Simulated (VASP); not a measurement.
BaO, 4 atoms in the cell. Symmetry: P6_3/mmc, No. 194, hexagonal system. Conventional cell: a = 3.819 Å, b = 3.819 Å, c = 6.654 Å, α = 90.00°, β = 90.00°, γ = 120.00°. Ba (site symmetry -6m2) has 6 O at 2.76 Å as nearest neighbours. O (site symmetry -3m) is surrounded by 6 Ba at 2.76 Å. The cell comes from a database or a generator and needn't be the stable form of this composition.

- Program: VASP 6.6.1
- Task: single point
- Functional: HSE(alpha, omega)
- Potentials or basis: VASP PAW PBE potentials, release 64 (Ba_sv, O)
- Cutoff: 520 eV
- k mesh: 4 × 4 × 2
- Occupations: fermi-dirac, width 0.05 eV
- Spin: no spin polarisation
- Screening parameter: 0.1
- Grid for exact exchange (PRECFOCK): Fast
- Further INCAR settings: ALGO = Normal; EDIFF = 1e-06

Potentials or basis: VASP PAW PBE potentials, release 64 (Ba_sv, O).

Command:

```bash
$ cat potpaw_PBE.64/Ba_sv/POTCAR potpaw_PBE.64/O/POTCAR > POTCAR
$ cp INCAR.step1 INCAR
$ mpirun -np 1 vasp_std > vasp.out
$ cp INCAR.step2 INCAR
$ mpirun -np 1 vasp_std > vasp.out
```

Hardware: 1 thread of Intel(R) Xeon(R) Platinum 8559C (Emerald Rapids), with other jobs on the host.

**Question.** Estimate the wall time of this run.

**Answer.** Run time: 3.9 min on 1 thread of Intel(R) Xeon(R) Platinum 8559C (Emerald Rapids), with other jobs on the host, peak memory 0.3 GiB. Counts: scf iterations 10, k points 8.
